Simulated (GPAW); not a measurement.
Crystal: MgAl2C2.

```
CELL_PARAMETERS angstrom
3.37700 0.00000 0.00000
-1.68850 2.92457 0.00000
0.00000 0.00000 5.81700
ATOMIC_POSITIONS crystal
Al 0.66667 0.33333 0.62270
Al 0.33333 0.66667 0.37730
Mg 0.00000 0.00000 0.00000
C 0.66667 0.33333 0.26540
C 0.33333 0.66667 0.73460
```

Base run:

| Property | Result |
| --- | --- |
| Program | GPAW 26.7.0 |
| Functional | BLYP |
| Potentials or basis | PAW data sets generated in the run's folder for this functional |
| Cutoff | 800 eV |
| Basis | pw |
| k mesh | 7 × 7 × 4 |
| Occupations | fermi-dirac, width 0.05 eV |
| Spin | no spin polarisation |

Its results: band gap on the k mesh 1.95 eV, indirect (least direct gap 2.84 eV); pressure 5.2 GPa; largest force 3.155 eV/Å.

The run is repeated on the same cell with these changes: functional from BLYP to PBEsol. What comes out?

Band gap on the k mesh 1.58 eV, indirect (least direct gap 2.49 eV); pressure 1.1 GPa; largest force 3.073 eV/Å.

PBEsol binds more tightly than BLYP, so the same cell stands under less pressure.

Caveats: forces of over 1 eV/Å show positions far from the minimum, so gaps and moduli don't describe the material at rest.

A k mesh can miss the band edges.

Wall-clock times with 5 atoms in the input: PBEsol band structure, 1.7 min; BLYP band structure, 1.8 min. They ran on one thread of AMD EPYC 7R43 (Zen 3). This isn't a like-for-like benchmark. The hosts were shared, so the times are rough.
